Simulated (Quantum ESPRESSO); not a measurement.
SrFeO3:

```
Sr Fe O
1.0
     3.82881    0.00000    0.00000
     0.00000    3.82881    0.00000
     0.00000    0.00000    3.82881
Sr Fe O
1 1 3
Direct
  0.00000 0.00000 0.00000
  0.50000 0.50000 0.50000
  0.50000 0.50000 0.00000
  0.50000 0.00000 0.50000
  0.00000 0.50000 0.50000
```

The cell is a database's computed one.

Base run:

```yaml
Program: Quantum ESPRESSO 7.5
Functional: PBEsol
Potentials_or_basis: GBRV 1.5 PBEsol
Cutoff: 762 eV
Density_cutoff: 6095 eV
k_mesh: 5 × 5 × 5
Occupations: fermi-dirac, width 0.05 eV
Spin: collinear spin, ferromagnetic start
Starting_moments: "[0.0, 3.0, 0.0, 0.0, 0.0] μB"
```

Its results: band gap on the k mesh none (metal or under the smearing width); pressure -6.5 GPa; net moment 3.15 μB per cell; site moments Sr +0.01; Fe +2.50; O +0.12 μB.

**Question.** The run is repeated on the same cell with these changes: hubbard terms from none to Fe d U = 3 eV. What comes out?

**Answer.** Band gap on the k mesh none (metal or under the smearing width); pressure 0.3 GPa; net moment 4.00 μB per cell; site moments Sr +0.01; Fe +3.29; O +0.11 μB.

Caveats: a cell with one magnetic atom can't hold antiferromagnetic order, which such compounds often take; semilocal functionals often make such compounds metallic where correlation or magnetic order opens a gap, which also shifts bond lengths (some runs).

Not every run made on this cell is shown here.

Wall-clock times with 5 atoms in the input: PBEsol single point, 80 s; PBEsol+U single point, 86 s. They ran on 2 MPI ranks of AMD EPYC (Zen 3). Launch command: `OMP_NUM_THREADS=1 mpirun -n 2 pw.x -nk 2 -in pw.in > pw.out`. This isn't a like-for-like benchmark. The hosts were shared, so the times are rough.
